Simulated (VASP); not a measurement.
# GaSb (P1) in VASP: reference runs

Aim: a first look at GaSb with PBE, on the cell as given.

All numbers are computed with VASP 6.6.1; they aren't measurements. Logs are shortened: lines on timing, memory, paths and dates and some standing lists are left out, and cuts for length are marked.

## (1) The cell of the first run

The typed cell holds 4 atoms: a = 4.206 Å, b = 4.206 Å, c = 6.159 Å, α = 106.99°, β = 107.04°, γ = 98.22°.

The cell comes from a database or a generator and needn't be the stable form of this composition.

## (2) Single point, PBE (a zone-boundary wave of random shape, sigma 0.1 Å)

INCAR reads:

```
PREC = Accurate ; ENCUT = 520
EDIFF = 1E-7 ; ISMEAR = -1
SIGMA = 0.05 ; LREAL = F
LASPH = T ; NELM = 100
ALGO = Normal ; ISIF = 2
LWAVE = F ; LCHARG = F
GGA = PE ; NBANDS = 26
```

KPOINTS reads:

```
regular mesh
0
Gamma
  7 7 5
```

POSCAR reads:

```
GaSb
1.0
    2.7534340000      2.7534340000     -1.5907070000
   -2.7534340000      2.7534340000      1.5907070000
    2.7534340000     -2.7534340000      4.7721210000
Ga Sb
2 2
Direct
    0.5361917300      0.8580392000      0.3406401200
    0.4638082700      0.3919608000      0.9093598800
    0.0173403200      0.0181847000      0.0028109700
    0.9826596800      0.4818153000      0.4971890300
```

Potentials or basis: VASP PAW PBE potentials, release 64 (Ga_d, Sb).

Command:

```sh
cat potpaw_PBE.64/Ga_d/POTCAR potpaw_PBE.64/Sb/POTCAR > POTCAR
mpirun -np 1 vasp_std > vasp.out
```

OUTCAR:

```text
PREC = Accurate
   ENCUT = 520
   EDIFF = 1E-7
   ISMEAR = -1
   LREAL = F
   LASPH = T
   NELM = 100
   ISIF = 2
   GGA = PE

 ion  position               nearest neighbor table
   1  0.536  0.858  0.341-   2 2.70   4 2.72   4 2.76   3 2.85   4 3.16
   2  0.464  0.392  0.909-   3 2.58   1 2.70   4 2.91   3 3.00   3 3.04
   3  0.017  0.018  0.003-   2 2.58   1 2.85   2 3.00   2 3.04   4 3.16   4 3.22
   4  0.983  0.482  0.497-   1 2.72   1 2.76   2 2.91   3 3.16   1 3.16   3 3.22

  LATTYP: Found a base centered monoclinic cell.
 ALAT       =     6.3597948244
 B/A-ratio  =     0.8658876822
 C/A-ratio  =     1.0000000000
 COS(beta)  =    -0.4995229565

  Lattice vectors:

 A1 = (  -2.7534340000,   2.7534340000,   1.5907070000)
 A2 = (  -2.7534340000,  -2.7534340000,   1.5907070000)
 A3 = (   5.5068680000,   0.0000000000,   3.1814140000)

Analysis of symmetry for initial positions (statically):
=====================================================================
 Subroutine PRICEL returns:
 Original cell was already a primitive cell.

 Routine SETGRP: Setting up the symmetry group for a
 base centered monoclinic supercell.

 Subroutine GETGRP returns: Found  1 space group operations
 (whereof  1 operations were pure point group operations)
 out of a pool of  4 trial point group operations.

The static configuration has the point symmetry C_1 .

Analysis of symmetry for dynamics (positions and initial velocities):
=====================================================================
 Subroutine PRICEL returns:
 Original cell was already a primitive cell.

 Routine SETGRP: Setting up the symmetry group for a
 base centered monoclinic supercell.

 Subroutine GETGRP returns: Found  1 space group operations
 (whereof  1 operations were pure point group operations)
 out of a pool of  4 trial point group operations.

The dynamic configuration has the point symmetry C_1 .

 Subroutine INISYM returns: Found  1 space group operations
 (whereof  1 operations are pure point group operations),
 and found     1 'primitive' translations

----------------------------------------------------------------------------------------

                                     Primitive cell

  volume of cell :      96.4783

  direct lattice vectors                    reciprocal lattice vectors
     2.753434000  2.753434000 -1.590707000     0.181591424  0.181591424  0.000000000
[... 106 lines left out ...]
   ISPIN  =      1    spin polarized calculation?
   LNONCOLLINEAR =      F non collinear calculations
   LSORBIT =      F    spin-orbit coupling
   LASPH  =      T    aspherical Exc in radial PAW
   ENCUT  =  520.0 eV  38.22 Ry    6.18 a.u.   7.82  7.82 11.45*2*pi/ulx,y,z
   NELM   =    100;   NELMIN=  2; NELMDL= -5     # of ELM steps
   EDIFF  = 0.1E-06   stopping-criterion for ELM
   LREAL  =      F    real-space projection
   EDIFFG = 0.1E-05   stopping-criterion for IOM
   NSW    =      0    number of steps for IOM
   IBRION =     -1    ionic relax: 0-MD 1-quasi-New 2-CG
   NFREE  =      0    steps in history (QN), initial steepest desc. (CG)
   ISIF   =      2    stress and relaxation
   ISYM   =      2    0-nonsym 1-usesym 2-fastsym
   POTIM  = 0.5000    time-step for ionic-motion
   TEBEG  =    0.0;   TEEND  =   0.0 temperature during run
   PSTRESS=    0.0 pullay stress
   NELECT =      36.0000    total number of electrons
   NUPDOWN=      -1.0000    fix difference up-down
   EMIN   =  10.00;   EMAX   =-10.00  energy-range for DOS
   EFERMI =   0.00;   METHOD = LEGACY
   ISMEAR =    -1;   SIGMA  =   0.05  broadening in eV -4-tet -1-fermi 0-gaus
   EFERMI_NEDOS =   21; number of points for ismear=-14 and -15
   IALGO  =     38    algorithm
   IMIX   =      4    mixing-type and parameters
     AMIX     =   0.40;   BMIX     =  1.00
     AMIX_MAG =   1.60;   BMIX_MAG =  1.00
  volume/ion in A,a.u.               =      24.12       162.77
  Fermi-wavevector in a.u.,A,eV,Ry     =   1.178598  2.227228 18.899772  1.389094
  Thomas-Fermi vector in A             =   2.314924
   LORBIT       =      0    0 simple, 1 ext, 2 COOP (PROOUT), +10 PAW based schemes
   GGA     = PE    functional components
   LHFCALC =     F    Hartree Fock is set to
   AEXX    =    0.0000 exact exchange contribution
   IVDW    =     0    specifies the selected vdW correction
   LEPSILON=     F    determine dielectric tensor
   LRPA    =     F    only Hartree local field effects (RPA)
 non-spin polarized calculation
  energy-cutoff  :      520.00
  volume of cell :       96.48
 maximum number of plane-waves:      2616
   NGX = 15   NGY = 15   NGZ = 23

 number of electron      36.0000006 magnetization

 Free energy of the ion-electron system (eV)
  ---------------------------------------------------
  ext. energy  EPLUGINS =         0.00000000
  ---------------------------------------------------
  free energy    TOTEN  =       -13.66413272 eV

  energy without entropy =      -13.64968651  energy(sigma->0) =      -13.65690961

 E-fermi :   6.5354     XC(G=0): -10.2047

 val. band max:        6.5217510240   @ k =  -0.4286   0.1429   0.4000
 cond. band min:       6.5389270023   @ k =  -0.1429   0.4286   0.2000
 fundamental gap:      0.0171759784
 Fermi energy:         6.5354435503

 k-point     1 :       0.0000    0.0000    0.0000
  band No.  band energies     occupation
      1      -8.5241      2.00000
      2      -8.4416      2.00000
      3      -8.4329      2.00000
      4      -8.4083      2.00000
      5      -8.3879      2.00000
      6      -8.3829      2.00000
[... 685 lines left out ...]
     25      13.2977      0.00000
     26      13.9550      0.00000

 [... further k-points ...]
[... 5 lines left out ...]
  --------------------------------------------------------------------------------------
  -------------------------------------------------------------------------------------
  Total        0.2420493      2.9503889      0.7330770     -0.1504864      0.2321365      0.2750080
  in kB        4.0196195     48.9959661     12.1739264     -2.4990686      3.8550014      4.5669521
  external PRESSURE =      21.7298373 kB  Pullay stress =       0.0000000 kB

 VOLUME and BASIS-vectors are now :
 -----------------------------------------------------------------------------
  energy-cutoff  :      520.00
  volume of cell :       96.48
      direct lattice vectors                 reciprocal lattice vectors
     2.753434000  2.753434000 -1.590707000     0.181591424  0.181591424  0.000000000
    -2.753434000  2.753434000  1.590707000    -0.090795712  0.181591424  0.157162821
     2.753434000 -2.753434000  4.772121000     0.090795712  0.000000000  0.157162821

 POSITION                                       TOTAL-FORCE (eV/Angst)
 -----------------------------------------------------------------------------------
      0.05174      2.90099      2.13754        -0.179671     -0.448226      0.345081
      2.70169     -0.14756      4.22529         0.006615      1.292662     -0.667652
      0.00541      0.09008      0.01476        -0.329747     -1.509915      0.208149
      2.74802      2.66336      1.57595         0.502803      0.665479      0.114422
 -----------------------------------------------------------------------------------
    total drift:                               -0.000001      0.000160      0.000060

  FREE ENERGIE OF THE ION-ELECTRON SYSTEM (eV)
  ---------------------------------------------------
  free  energy   TOTEN  =       -13.6641327172 eV

  energy  without entropy=      -13.6496865105  energy(sigma->0) =      -13.65690961
```

stdout:

```text
POSCAR found type information on POSCAR GaSb
 POSCAR found :  2 types and       4 ions
 scaLAPACK will be used
 LDA part: xc-table for (Slater+PW92), standard interpolation
 -----------------------------------------------------------------------------
|                                                                             |
|           W    W    AA    RRRRR   N    N  II  N    N   GGGG   !!!           |
|           W    W   A  A   R    R  NN   N  II  NN   N  G    G  !!!           |
|           W    W  A    A  R    R  N N  N  II  N N  N  G       !!!           |
|           W WW W  AAAAAA  RRRRR   N  N N  II  N  N N  G  GGG   !            |
|           WW  WW  A    A  R   R   N   NN  II  N   NN  G    G                |
|           W    W  A    A  R    R  N    N  II  N    N   GGGG   !!!           |
|                                                                             |
|     Your reciprocal lattice and k-lattice belong to different lattice       |
|     classes:                                                                |
|                                                                             |
|        The reciprocal lattice is base-centered monoclinic,                  |
|        whereas your k-lattice is triclinic.                                 |
|                                                                             |
|     Results are often still useful ...                                      |
|                                                                             |
 -----------------------------------------------------------------------------

 POSCAR, INCAR and KPOINTS ok, starting setup
 FFT: planning ... GRIDC
 FFT: planning ... GRID_SOFT
 FFT: planning ... GRID
 WAVECAR not read
 entering main loop
```

It took 2.4 min on 1 thread of Intel Xeon Platinum 8488C (Sapphire Rapids), shared host; peak memory 0.4 GiB.

What came out:

| Property | Result |
| --- | --- |
| Free energy | -13.6641 eV |
| Pressure | 2.2 GPa |
| Largest force | 1.559 eV/Å |
| Band gap on the k mesh | none (metal or under the smearing width) |

Forces on the atoms (eV/Å):
```
Ga  -0.180 -0.448  0.345
Ga   0.007  1.293 -0.668
Sb  -0.330 -1.510  0.208
Sb   0.503  0.665  0.114
```

Caveat: forces of over 1 eV/Å show positions far from the minimum, so gaps and moduli don't describe the material at rest. Spin-orbit coupling is left out, which matters for the levels of Sb.
